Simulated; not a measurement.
The system is BaO2.

```
Ba O
1.0
    -1.90080    1.90080    3.38930
     1.90080   -1.90080    3.38930
     1.90080    1.90080   -3.38930
Ba O
1 2
Direct
  0.00000 0.00000 0.00000
  0.60930 0.60930 0.00000
  0.39070 0.39070 0.00000
```

- Program: an electronic-structure code
- Task: relaxation of cell and atoms
- Functional: LDA
- Potentials or basis: built-in PAW
- Cutoff: 420 eV (not typed: the program's choice for these potentials)
- k mesh: 10 × 10 × 10
- Occupations: fermi-dirac, width 0.05 eV
- Spin: no spin polarisation

At the start: volume 16.33 Å³/atom.

**Question.** Where does the relaxation end?

**Answer.** It ends after 7 steps and the volume is 15.43 Å³/atom (-5.5 %); space group I4/mmm (No. 139, to 0.05 Å).

Step by step:
| step | energy change (eV) | largest force (eV/Å) | volume (Å³) |
| --- | --- | --- | --- |
| 1 | 0.0000 | 0.5759 | 48.98 |
| 2 | -0.0526 | 0.2020 | 46.78 |
| 3 | -0.0557 | 0.0154 | 46.42 |
| 4 | -0.0557 | 0.0030 | 46.44 |
| 5 | -0.0469 | 0.0013 | 46.44 |
| 6 | -0.0477 | 0.0013 | 46.29 |
| 7 | -0.0471 | 0.0016 | 46.29 |

Final structure:
```yaml
crystal:
  lattice:
    - [-1.86701, 1.86701, 3.32021]
    - [1.86701, -1.86701, 3.32021]
    - [1.86701, 1.86701, -3.32021]
  atoms:
    - { symbol: Ba, position: [0.00000, 0.00000, 0.00000] }
    - { symbol: O, position: [0.60925, 0.60925, 0.00000] }
    - { symbol: O, position: [0.39075, 0.39075, 0.00000] }
```

Caveat: the plane-wave basis is chosen anew once the cell has moved, so the energies of steps on either side of that aren't comparable; the pressure holds a Pulay correction of +0.7 GPa for the finite cutoff; the PAW data sets come from PBE, with cores solved anew for the run's functional, which leaves a small shift of forces and pressure.

A run of the LDA cell relaxation behind this (3 atoms in its input) took 26 s on one thread of Intel Xeon at 2.3 GHz, with a peak memory of 0.4 GiB. Launch command: `dft run input.yaml --threads 1 --pin off --max-ram 3584MiB --backend cpu --events-out ev --progress --plain --runs-dir out`. The host was shared, so the time is rough. The program was a development build.
